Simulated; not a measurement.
K2MoO4 — ⁴¹K NMR of the central transition

Cell: a Materials Project structure (computed, not necessarily an observed phase).

Space group C2/m (No. 12); a = 12.3385, b = 6.0384, c = 7.5069 Å, β = 115.59°.

| site | Wyckoff | site symmetry | x | y | z |
| --- | --- | --- | --- | --- | --- |
| K1 | 4i | m | 0.4907 | 0.0000 | 0.7654 |
| K3 | 4i | m | 0.8448 | 0.0000 | 0.2511 |
| Mo | 4i | m | 0.8243 | 0.0000 | 0.7740 |
| O7 | 8j | 1 | 0.3576 | 0.2613 | 0.9246 |
| O11 | 4i | m | 0.0879 | 0.0000 | 0.3605 |
| O13 | 4i | m | 0.6679 | 0.0000 | 0.6179 |

One atom of each set is listed; the run and its k-mesh use a cell of 14 atoms with edges of 6.87, 6.87, 7.51 Å.

All values are calculated (DFT, PBE, plane waves and PAW, scalar-relativistic, 420 eV cutoff, Γ-centred 4×4×3 k-points, Fermi–Dirac smearing 0.02 eV), not measured.

⁴¹K has I = 3/2 and Q = 73.40 mb (Pyykkö 2018); at 11.7 T its Larmor frequency is ν₀ = 12.8 MHz. Only the quadrupole interaction is simulated: positions count from each site's isotropic chemical shift, and shift anisotropy, dipolar and J coupling are left out.

(1) Simulate the second-order pattern (static powder, Gaussian broadening 6 kHz) of site K3 (8 O at 2.66–3.20 Å).

Results:

(1) The calculation gives C_Q = -3.22 MHz and η = 0.97, so ν_Q = 1.61 MHz and the centre of gravity lies at -2086 ppm (-26.7 kHz).

```tsv
offset (kHz)	height
-144.4	0
-134.7	8
-125.1	23
-115.4	24
-105.8	25
-96.1	26
-86.4	28
-76.8	30
-67.1	32
-57.5	34
-47.8	37
-38.1	41
-28.5	47
-18.8	55
-9.2	73
0.5	100
10.2	73
19.8	37
29.5	26
39.1	24
48.8	22
58.5	20
68.1	7
77.8	0
```

The largest force is 0.4 eV/Å, so the atoms aren't at the calculated equilibrium and relaxing them would move these values.

Cost: the run behind this (14 atoms in its input) took 24 s (wall time) on one thread of Arm Neoverse V2. Command: `dft run input.yaml --threads 1 --pin off --max-ram 2560MiB --backend cpu --events-out ev --progress --plain --runs-dir out`. The host was shared, so the time is rough. The program was a development build.
